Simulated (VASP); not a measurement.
Write an ASE script for VASP 6.6.1 that does the following.

| Property | Result |
| --- | --- |
| Task | band structure |
| Functional | LDA |
| Potentials or basis | VASP PAW LDA potentials, release 64 (Sr_sv, Ge_d, O) |
| Cutoff | 520 eV |
| k mesh | 5 × 5 × 5 |
| Occupations | gaussian, width 0.05 eV |
| Spin | spin-orbit coupling, no magnetisation |
| Further INCAR settings | ALGO = Normal; EDIFF = 1.00e-07; ISYM = 0 |

SrGeO3:

```
Sr Ge O
1.0
     3.85681    0.00000    0.00000
     0.00000    3.85681    0.00000
     0.00000    0.00000    3.85681
Sr Ge O
1 1 3
Direct
  0.00000 0.00000 0.00000
  0.50000 0.50000 0.50000
  0.00000 0.50000 0.50000
  0.50000 0.00000 0.50000
  0.50000 0.50000 0.00000
```

The cell comes from a database or a generator and needn't be the stable form of this composition.

One way to write it, as run:

run.py

```python
from ase import Atoms
from ase.calculators.vasp import Vasp
from ase.dft.bandgap import bandgap

atoms = Atoms(
    ['Sr', 'Ge', 'O', 'O', 'O'],
    cell=[[3.85681, 0.0, 0.0], [0.0, 3.85681, 0.0], [0.0, 0.0, 3.85681]],
    scaled_positions=[[0.0, 0.0, 0.0], [0.5, 0.5, 0.5], [0.0, 0.5, 0.5], [0.5, 0.0, 0.5], [0.5, 0.5, 0.0]],
    pbc=True,
)
calc = Vasp(
    directory='calc',
    xc='lda',
    pp='LDA',
    setups='recommended',
    prec='Accurate',
    encut=520,
    ediff=1e-07,
    ismear=0,
    sigma=0.05,
    lreal=False,
    lasph=True,
    nelm=80,
    algo='Normal',
    isif=2,
    lwave=False,
    lcharg=True,
    lorbit=11,
    lsorbit=True,
    gga_compat=False,
    kpts=[5, 5, 5],
    gamma=True,
)
atoms.calc = calc

print('energy (eV):', atoms.get_potential_energy())
print('free energy (eV):', atoms.get_potential_energy(force_consistent=True))
efermi = calc.get_fermi_level()
print('Fermi level (eV):', efermi)
path = atoms.cell.bandpath(npoints=60, eps=1e-4)
print('path:', path.path)
calc.set(kpts=path.kpts, reciprocal=True, icharg=11, isym=0, lcharg=False)
calc.calculate(atoms)
print('gap on the path (eV):', bandgap(calc, efermi=efermi)[0])
print('direct gap on the path (eV):', bandgap(calc, efermi=efermi, direct=True)[0])
```

Potentials or basis: VASP PAW LDA potentials, release 64 (Sr_sv, Ge_d, O).

The run is started by

```bash
$ python run.py
```

Run time: 4.9 min on 1 thread of Intel(R) Xeon(R) 6975P-C (Granite Rapids), with other jobs on the host, peak memory 0.4 GiB.
